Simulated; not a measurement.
# TlI (Pm-3m) in the unnamed code: band structure with HSE06

Aim: the band structure of TlI with HSE06.

All numbers are computed with the unnamed code; they aren't measurements. Logs are shortened: lines on timing, memory, paths and dates and some standing lists are left out, and cuts for length are marked.

### 1 The structure

Symmetry: Pm-3m, No. 221, cubic system. Conventional cell: a = 4.198 Å, b = 4.198 Å, c = 4.198 Å, α = 90.00°, β = 90.00°, γ = 90.00°. Tl (site symmetry m-3m) is surrounded by 8 I at 3.64 Å. Around I (site symmetry m-3m) lie 8 Tl at 3.64 Å.

### 2 Band structure, HSE06

Input file input:

```
crystal:
  lattice:
    - [4.198, 0.0, 0.0]
    - [0.0, 4.198, 0.0]
    - [0.0, 0.0, 4.198]
  atoms:
    - { symbol: Tl, position: [0.0, 0.0, 0.0] }
    - { symbol: I, position: [0.5, 0.5, 0.5] }
hamiltonian:
  xc: hse06
  pseudopotentials: { kind: paw }
kpoints:
  mp_grid: { grid: [4, 4, 4] }
  band_path:
    path:
      - [[0.0, 0.0, 0.0], [0.0, 0.5, 0.0], [0.5, 0.5, 0.0], [0.0, 0.0, 0.0], [0.5, 0.5, 0.5], [0.0, 0.5, 0.0]]
      - [[0.5, 0.5, 0.0], [0.5, 0.5, 0.5]]
    npoints: 4
scf:
  occupations: { method: fermi_dirac, width: 0.05 }
  n_extra_bands: 6
output:
  forces: true
  stress: true
  eigenvalues: true
  fatbands: false
```

Potentials or basis: unnamed-code PAW.

The log of the run:

```text
Warning: output.stress: scf.convergence.dr2_threshold = 1e-7 eV (the SCF's general default) is looser than the 2e-10 eV advised for a printed stress (1e-10 eV for each atom of the cell: 2). What an SCF threshold leaves in a stress goes as its square root, and in the free energy as the threshold itself, and one threshold admits the most on a small cell: of the crystals measured, under no hybrid functional and no lock of the moments, on runs that ended without the residual-converged pass, on stresses that held no estimate of that error, the worst erred by over 100 MPa in a component at 1e-7 eV an atom and by under 5 at 1e-10. Set scf.convergence.dr2_threshold to 2e-10 eV or tighter. The threshold is an SCF's pass mark: one that does not reach it within its budget of iterations ends unconverged, or closes short of it on a stop that the run arms, and scf.convergence.dr2_threshold's page says what that costs each kind of run
Warning: output.stress: scf.exx.energy_threshold = 1e-6 eV is looser than the 2e-8 eV advised for a stress under a hybrid functional (1e-8 eV for each atom of the cell: 2). Every SCF of the exchange loop can meet its threshold on dr2 while the loop round them stops early: no threshold on dr2 bounds what that leaves in the stress. Set scf.exx.energy_threshold to 2e-8 eV or tighter. The threshold is the loop's pass mark: a loop that does not reach it within its budget of cycles ends unconverged, and scf.exx.energy_threshold's page has the law
scf.n_extra_bands = 6 over 15 filled bands (N_el = 30.0): the run solves 21 bands
GPUs: using 1 of 1 available (devices: 1).
Engine: dft, x86_64-unknown-linux-gnu
Pseudopotentials: kind: paw
Pseudopotential: Tl, paw, valence charge 13, recommended cutoff 420 eV (normal), Tl.paw
Pseudopotential: I, paw, valence charge 17, recommended cutoff 420 eV (normal), I.paw
Functional definition: HSE06
  parameter a = 0.25
  parameter omega = 0.11/bohr
  exchange = pbe_x - a*pbe_x_sr(omega) + a*exact_x_sr(omega)
  correlation = pbe_c
device memory: the entry about to start is reckoned to put 0.6 GiB on a device that reports 43.4 GiB free (of which the cap on the GPU budget leaves the run 18.0 GiB)
GPU FFT provider: cuFFT
GPU libraries: cuBLAS 13.8.2, cuFFT 12.4.0, cuSOLVER 12.3.4
Crystal: 2 atoms, lattice volume = 73.982 Å³
Basis set: ecut = 420 eV, 1419 PW (Γ), exchange–correlation on 60×60×60 points (8 copies of the dense FFT grid, shifted against one another)
Bands: 21, of which v1, the nominal top of the filled ones, is band 15 counted from 1 (14 counted from 0)
Symmetry: 48 space group operations
Space group: Pm-3m (ITA 221), of the structure as read, at distance tolerance 4.2e-5 Å
k-points: 10 of 64
Non-local potential: Tl, projectors of the file, l = 0: 2, l = 1: 2, l = 2: 2, l = 3: 1
Non-local potential: I, projectors of the file, l = 0: 2, l = 1: 2, l = 2: 2, l = 3: 2
PAW form: soft (Blöchl's): semilocal exchange-correlation on the pseudo side does not see the compensation charge
PAW frozen core: Tl, regenerated for the run's functional, and the local potential with it (the file was generated under x = pbe(κ = 0.804, μ = 0.2195149727645171), c = pbe(β = 0.06672455060314922))
PAW frozen core: I, regenerated for the run's functional, and the local potential with it (the file was generated under x = pbe(κ = 0.804, μ = 0.2195149727645171), c = pbe(β = 0.06672455060314922))
PAW one-centre angular grid: Tl, 590 points (default); XC on 64 Gauss nodes
PAW one-centre angular grid: I, 590 points (default); XC on 96 Gauss nodes
Initial density: superposition of atomic densities (neutral atoms: chi_scale 0, normalization atom), corrected by the library's trained network
Initial wavefunctions: pseudopotential atomic-orbital guess
GPU buffer pool allocated for 27000 grid points (all kernels)
GPU transforms: local potential and band sums: pruned to the plane-wave sphere, on 30×30×30
Functional: x = pbe(κ = 0.804, μ = 0.2195149727645171), c = pbe(β = 0.06672455060314922), warm-up for x = pbe(κ = 0.804, μ = 0.2195149727645171) + 0.25 (exact − pbe) at short range (hse, ω = 0.20786987370883472 Å⁻¹), c = pbe(β = 0.06672455060314922); HSE06 as pw.x's `hse` composes it (authors' and Libxc's form: `xc: wpbeh`)
SCF iter   1: F=—  HF=-18958.285849 eV  |F-HF|=—  |Δ(HF+E_count)|=         —  Δρ=7.09e-4  dr2=4.57e-4  ethr=1.77e-3  ⟨swp⟩=11.6  Hψ=931  notcnv=0
preconditioner: auto → none  [insulator: Δε(μ)=1.680 eV  Ē_g=13.778 eV  σ=0.050 eV  W_gap=1.00  n_scr=18 (ndim 8)  ℏωp=19.3 eV  f_vac=0.000  D(μ)=0.00/eV (n_scr^D=0)]
iter 2 solved again at ethr=1.23e-7 eV; its pass at ethr=1.52e-6 eV (dr2=3.70e-5 eV) is discarded
SCF iter   2: F=-18958.286367 eV  HF=-18958.286318 eV  |F-HF|=4.89e-5  |Δ(HF+E_count)|=   4.69e-4  Δρ=2.26e-4  dr2=3.69e-5  ethr=1.23e-7  ⟨swp⟩=2.1  Hψ=1064  notcnv=0
SCF 1 stopped early in 2 iterations: F = -18958.286367 eV  dr2 = 3.69e-5
device memory: the entry about to start is reckoned to put 1.2 GiB on a device that reports 43.4 GiB free (of which the cap on the GPU budget leaves the run 18.0 GiB)
GPU FFT provider: cuFFT
GPU libraries: cuBLAS 13.8.2, cuFFT 12.4.0, cuSOLVER 12.3.4
Initial density: handed on by an earlier stage of this run
Initial wavefunctions: those handed on with the density
GPU buffer pool allocated for 27000 grid points (all kernels)
GPU transforms: local potential and band sums: pruned to the plane-wave sphere, on 30×30×30
Functional: x = pbe(κ = 0.804, μ = 0.2195149727645171) + 0.25 (exact − pbe) at short range (hse, ω = 0.20786987370883472 Å⁻¹), c = pbe(β = 0.06672455060314922); HSE06 as pw.x's `hse` composes it (authors' and Libxc's form: `xc: wpbeh`)
Exchange kernel: α = 0.2500, screened, ω = 0.2079 Å⁻¹, Wigner–Seitz truncation, v(0) = 1038.6239 eV·Å³, q-mesh 4×4×4, nearest image of the exchange supercell L = 16.79 Å, pair-density grid 20×20×20, without the augmentation charges, whose exchange is taken in its separable form by FFT convolution over the k-point mesh (sized by the pseudopotential files, 30×30×30 at the most), smooth part of the exact exchange by density-matrix convolution in up to 2.29 GiB of GPU memory as planned if the GPU has room (build and FFT work areas not counted)
Frozen-core exchange: fock
SCF iter   1: F=—  HF=-18966.517400 eV  |F-HF|=—  |Δ(HF+E_count)|=         —  Δρ=4.02e-3  dr2=1.52e-2  ethr=1.23e-6  ⟨swp⟩=6.3  Hψ=990  notcnv=0
preconditioner: auto → none  [insulator: Δε(μ)=2.286 eV  Ē_g=15.550 eV  σ=0.050 eV  W_gap=1.00  n_scr=18 (ndim 8)  ℏωp=19.3 eV  f_vac=0.000  D(μ)=0.00/eV (n_scr^D=0)]
SCF iter   2: F=—  HF=-18966.512108 eV  |F-HF|=—  |Δ(HF+E_count)|=   5.29e-3  Δρ=1.11e-3  dr2=1.31e-3  ethr=1.23e-6  ⟨swp⟩=4.0  Hψ=640  notcnv=0
SCF iter   3: F=—  HF=-18966.516609 eV  |F-HF|=—  |Δ(HF+E_count)|=   4.50e-3  Δρ=6.82e-4  dr2=3.50e-4  ethr=1.23e-6  ⟨swp⟩=4.0  Hψ=533  notcnv=0
SCF iter   4: F=—  HF=-18966.516529 eV  |F-HF|=—  |Δ(HF+E_count)|=   8.03e-5  Δρ=1.68e-4  dr2=1.63e-5  ethr=1.10e-6  ⟨swp⟩=3.0  Hψ=412  notcnv=0
SCF iter   5: F=-18966.516559 eV  HF=-18966.516559 eV  |F-HF|=6.81e-7  |Δ(HF+E_count)|=   3.04e-5  Δρ=5.10e-5  dr2=1.71e-6  ethr=4.40e-8  ⟨swp⟩=4.0  Hψ=516  notcnv=0
SCF 2 stopped early in 5 iterations: F = -18966.516559 eV  dr2 = 1.71e-6
hybrid outer 1: dexx = +4.942e-3 eV, tail = 1.17e-5 eV
GPU FFT provider: cuFFT
GPU libraries: cuBLAS 13.8.2, cuFFT 12.4.0, cuSOLVER 12.3.4
GPU buffer pool allocated for 27000 grid points (all kernels)
GPU transforms: local potential and band sums: pruned to the plane-wave sphere, on 30×30×30
Exchange kernel: α = 0.2500, screened, ω = 0.2079 Å⁻¹, Wigner–Seitz truncation, v(0) = 1038.6239 eV·Å³, q-mesh 4×4×4, nearest image of the exchange supercell L = 16.79 Å, pair-density grid 20×20×20, without the augmentation charges, whose exchange is taken in its separable form by FFT convolution over the k-point mesh (sized by the pseudopotential files, 30×30×30 at the most), smooth part of the exact exchange by density-matrix convolution in up to 2.29 GiB of GPU memory as planned if the GPU has room (build and FFT work areas not counted)
Frozen-core exchange: fock
SCF iter   1: F=—  HF=-18966.516377 eV  |F-HF|=—  |Δ(HF+E_count)|=         —  Δρ=4.61e-5  dr2=1.46e-6  ethr=1.94e-7  ⟨swp⟩=4.5  Hψ=556  notcnv=0
preconditioner: auto → none  [insulator: Δε(μ)=2.251 eV  Ē_g=15.504 eV  σ=0.050 eV  W_gap=1.00  n_scr=18 (ndim 8)  ℏωp=19.3 eV  f_vac=0.000  D(μ)=0.00/eV (n_scr^D=0)]
SCF iter   2: F=—  HF=-18966.516377 eV  |F-HF|=—  |Δ(HF+E_count)|=   5.42e-7  Δρ=1.16e-5  dr2=5.72e-8  ethr=4.64e-9  ⟨swp⟩=3.8  Hψ=450  notcnv=0
SCF iter   3: F=—  HF=-18966.516377 eV  |F-HF|=—  |Δ(HF+E_count)|=   2.28e-7  Δρ=6.96e-6  dr2=1.93e-8  ethr=1.18e-10  ⟨swp⟩=4.5  Hψ=642  notcnv=0  defer=1
SCF iter   4: F=-18966.516377 eV  HF=-18966.516377 eV  |F-HF|=1.02e-10  |Δ(HF+E_count)|=   7.35e-9  Δρ=1.97e-6  dr2=1.18e-9  ethr=6.18e-11  ⟨swp⟩=3.0  Hψ=430  notcnv=0
SCF 3 converged in 4 iterations: F = -18966.516377 eV  dr2 = 1.18e-9
  Residual-converged pass: ⟨swp⟩=3.0  Hψ=445  notcnv=0  max |occ|·‖R‖ = 1.9e-6 eV (tolerance 2.4e-6 eV)  dr2=1.16e-9  dr2_onsite=1.85e-10  max |Δocc| = 1.4e-18
hybrid outer 2: dexx = +2.294e-7 eV, tail = 8.73e-9 eV, Δε = 3.54e-3 eV (about 1.11e-4 eV left of the loop's levels)
device memory: the entry about to start is reckoned to put 0.5 GiB on a device that reports 43.4 GiB free (of which the cap on the GPU budget leaves the run 18.0 GiB)
NSCF: frozen V_eff on 26 k-points, pencils in batches of 32, up to order 96
hybrid SCF converged: 2 outer / 9 inner (+2 warm-up), last move |dexx| = 2.29e-7 eV, tail = 8.73e-9 eV
Stability not checked: this state was not tested for a lower state beside it, because the functional holds exact exchange (a hybrid, or Hartree-Fock), whose exchange loop this test does not read (fock_operator; see scf.lower_state_search)
Free energy (F): -18966.516377 eV
Frozen-core exchange: fock
Harris-Foulkes:  -18966.516377 eV  (|F-HF|=1.02e-10)
Internal energy: -18966.516377 eV  (E = F + TS)
E sigma→0 (E₀):  -18966.516377 eV
Fermi energy:    6.864987 eV
--- Per-component energies (eV) ---
  E_band       = -448.698400
  E_kinetic    = 521.587745
  E_local      = -2882.218630  (includes V_loc(G=0)·N_el)
  E_nonlocal   = 225.871124
  E_hartree    = 1351.294146
  E_xc         = -287.325757
  E_vxc        = -216.694032  (∫ρ·V_xc dr)
  E_exx        = -78.037396  (= α·E_x^exact, valence–valence)
  E_paw        = -14981.230899  (= ΣΔE_a)
  E_vpaw       = -643.757850  (= ΣTr[D̂ρ^β])
  E_aug_tail   = 0.000032  (compensation charges beyond the density's cutoff)
  E_ewald      = -2836.603149
  E_core_change = 0.146408  (= ΣΔE_core)
  E_smearing   = -0.000000  (= −TS)
  E_closure    = -0.000001  (closes the sum)
  Σ components = -18966.516377   (vs F -18966.516377, Δ=-3.64e-12)
--- Forces (eV/Å), atoms counted from 1 ---
  atom   1  Tl    -0.00000000    -0.00000000     0.00000000
  atom   2  I      0.00000000     0.00000000    -0.00000000
  max |Σ_I F_I| component: 3.16e-29 eV/Å
--- Stress (GPa, compression-positive) ---
        1.092871       0.000000       0.000000
        0.000000       1.092871      -0.000000
        0.000000      -0.000000       1.092871
  P = ⅓ Tr σ = 1.0929 GPa (10.929 kbar)
--- Band table (eV; the first three rows and the last of 10) ---
  k-point 0: bands = ["-40.4088", "-40.4088", "-40.4088", "-40.4078", "-40.4078", "-7.1341", "-5.9551", "-5.9551", "-5.8554", "-5.8554", "-5.8554", "1.1478", "4.5831", "4.5831", "4.5831", "12.2785", "12.2785", "13.2340", "13.2340", "13.2340", "16.9194"]
  k-point 1: bands = ["-40.4088", "-40.4088", "-40.4088", "-40.4078", "-40.4076", "-6.9430", "-5.9522", "-5.9133", "-5.8751", "-5.8751", "-5.8538", "0.4145", "4.8786", "4.8786", "4.9512", "10.3109", "12.2280", "12.2280", "12.6540", "14.8896", "17.0770"]
  k-point 2: bands = ["-40.4088", "-40.4088", "-40.4088", "-40.4078", "-40.4073", "-6.7262", "-5.9492", "-5.8946", "-5.8946", "-5.8728", "-5.8522", "-0.2810", "5.2254", "5.2254", "5.7389", "8.3332", "11.2949", "11.2949", "13.2780", "15.5000", "18.8920"]
  k-point 9: bands = ["-40.4089", "-40.4089", "-40.4089", "-40.4070", "-40.4070", "-6.2182", "-5.9414", "-5.9414", "-5.9414", "-5.8116", "-5.8116", "2.2773", "3.6948", "3.6948", "3.6948", "7.9899", "7.9899", "7.9899", "19.6247", "19.6247", "19.6247"]
```

It took 20 s on 1 × NVIDIA H100 80GB HBM3 with 2 threads of AMD EPYC 7R13 (Zen 3), shared host; peak memory 2 GiB.

Results:

- Free energy: -18966.5164 eV
- Pressure: 1.1 GPa
- Band gap on the k mesh: 2.25 eV, indirect (least direct gap 2.59 eV)
- Band gap along the path: 2.25 eV, indirect (least direct gap 2.59 eV)

Levels at the corners of the path, in eV from the valence-band top:
```
point  band 11  band 12  band 13  band 14  band 15  band 16  band 17  band 18  band 19  band 20
    Γ   -11.59    -4.59    -1.16    -1.16    -1.16     6.54     6.54     7.50     7.50     7.50
    X   -11.59    -6.02    -0.51    -0.51     0.00     2.59     5.56     5.56     7.54     9.76
    M   -11.32    -4.30    -3.12    -3.12    -0.34     5.63     5.63     7.04     7.74     9.50
    Γ   -11.59    -4.59    -1.16    -1.16    -1.16     6.54     6.54     7.50     7.50     7.50
    R   -11.55    -3.46    -2.04    -2.04    -2.04     2.25     2.25     2.25    13.89    13.89
    X   -11.59    -6.02    -0.51    -0.51     0.00     2.59     5.56     5.56     7.54     9.76
    M   -11.32    -4.30    -3.12    -3.12    -0.34     5.63     5.63     7.04     7.74     9.50
    R   -11.55    -3.46    -2.04    -2.04    -2.04     2.25     2.25     2.25    13.89    13.89
```

Caveat: spin-orbit coupling is left out, which as a rule narrows the gap of such compounds by several tenths of an eV; the PAW data sets come from PBE, with cores solved anew for the run's functional, which leaves a small shift of forces and pressure; the thresholds are loose for stress.
